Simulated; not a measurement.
ScH₂: what symmetry allows forces and stress to be

```
CELL_PARAMETERS angstrom
0.00000 2.39158 2.39158
2.39158 0.00000 2.39158
2.39158 2.39158 0.00000
ATOMIC_POSITIONS crystal
Sc 0.99059 0.00941 0.00941
H 0.25000 0.25000 0.25000
H 0.75000 0.75000 0.75000
```

Computed with DFT PBE, scalar-relativistic, plane waves, PAW.

Settings: cutoff 420 eV, Γ-centred mesh 14×14×14 on the computed 3-atom cell, Gaussian smearing of 0.10 eV; no spin polarisation.

This distorted cell has space group I4mm, with 8 operations.

**Question.** Without a calculation: in which directions can each atom feel a force?

**Answer.** A force must be left unchanged by every operation that keeps its atom in place, so it lies in the space that those operations leave fixed. Atoms that the group maps onto each other feel forces of one size.
| atom | site symmetry | operations at the site | equivalent to atom | allowed force (Cartesian) |
| --- | --- | --- | --- | --- |
| Sc1 | 4mm | 8 | 1 | along (1.00, 0.00, 0.00) |
| H2 | 2mm. | 4 | 2 | along (1.00, 0.00, 0.00) |
| H3 | 2mm. | 4 | 2 | along (1.00, 0.00, 0.00) |

That leaves 2 independent force components of 9, tied by 1 condition that the forces sum to zero, so 1 remains. A relaxation in this cell that keeps the symmetry moves the atoms in these directions alone.

**Question.** And the stress tensor?

**Answer.** It must be invariant under the point group, which leaves 2 independent components: yz, xz, xy vanish; yy = zz.

**Question.** Do the computed values obey this?

**Answer.** Yes. Forces (eV/Å):
```
Sc1 -0.300  0.000  0.000
H2   0.150  0.000  0.000
H3   0.150  0.000  0.000
```

Stress (GPa, compression positive, xx yy zz yz xz xy): -0.40 -0.33 -0.33 0.00 0.00 0.00. The program imposes the same operations on density, forces and stress, so this confirms the analysis and is no independent test of the calculation.

Timing: the PBE single point behind this (3 atoms in its input) took 9.3 s of wall time on one thread (processor not recorded). The program was a development build.
